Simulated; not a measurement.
ZrO2: Zr-91 NMR of the central transition

Cell: a measured structure from the Crystallography Open Database (COD), its atoms then relaxed with PBE in this cell.

```cif
data_ZrO2
_symmetry_space_group_name_H-M 'P4_2/nmc:1'
_symmetry_Int_Tables_number 137
_cell_length_a 3.5961
_cell_length_b 3.5961
_cell_length_c 5.1770
_cell_angle_alpha 90.000
_cell_angle_beta 90.000
_cell_angle_gamma 90.000
loop_
_atom_site_label
_atom_site_type_symbol
_atom_site_symmetry_multiplicity
_atom_site_Wyckoff_symbol
_atom_site_fract_x
_atom_site_fract_y
_atom_site_fract_z
Zr Zr 2 a 0.0000 0.0000 0.0000
O O 4 d 0.0000 0.5000 0.2012
```

One atom of each set is listed.

Method: Kohn–Sham DFT, PBE, plane waves and PAW (field gradients read without the response of the frozen cores, which leaves them typically 4 to 6 % off), scalar-relativistic, 420 eV cutoff, Γ-centred 5×5×4 k-points, Fermi–Dirac smearing 0.02 eV.

Zr-91 has I = 5/2 and Q = -176.0 mb (Pyykkö 2018); at 7.05 T its Larmor frequency is ν₀ = 28.0 MHz. Only the quadrupole interaction is simulated: positions count from each site's isotropic chemical shift, and shift anisotropy, dipolar and J coupling are left out.

Problem. Give C_Q, η, the quadrupolar product P_Q = |C_Q|(1 + η²/3)^½, the second-order isotropic shift and the breadth of the pattern (static powder) for each Zr site.

Solution. 

| site | first shell | C_Q (MHz) | η | P_Q (MHz) | δ_QIS (ppm) | breadth (kHz) |
| --- | --- | --- | --- | --- | --- | --- |
| Zr | 8 O at 2.08–2.37 Å | -22.1 | 0.00 | 22.1 | -3737 | 545 |

δ_QIS = −(ν_Q²/30ν₀²)[I(I+1) − 3/4](1 + η²/3) × 10⁶ ppm with ν_Q = 3|C_Q|/[2I(2I−1)]; it falls as 1/B₀² in ppm, and the breadth as 1/B₀ in kHz.

An axis of threefold or higher order runs through Zr, so V_zz lies along it and η is zero.

At this cell the PBE pressure is 6 GPa, so with PBE the cell would grow if it were relaxed. Without spin–orbit coupling (the program notes it for Zr) the gradients can shift by some per cent, and by up to a factor of two, as the program warns.

The run behind this (6 atoms in its input) needed 6.4 s (wall time) on one thread of Intel Xeon Platinum 8259CL (Skylake/Cascade Lake), with a peak memory of 0.41 GiB. Command: `dft run input.yaml --threads 1 --pin off --max-ram 3072MiB --backend cpu --events-out ev --progress --plain --runs-dir out`. The host was shared with other jobs. The program was a development build.
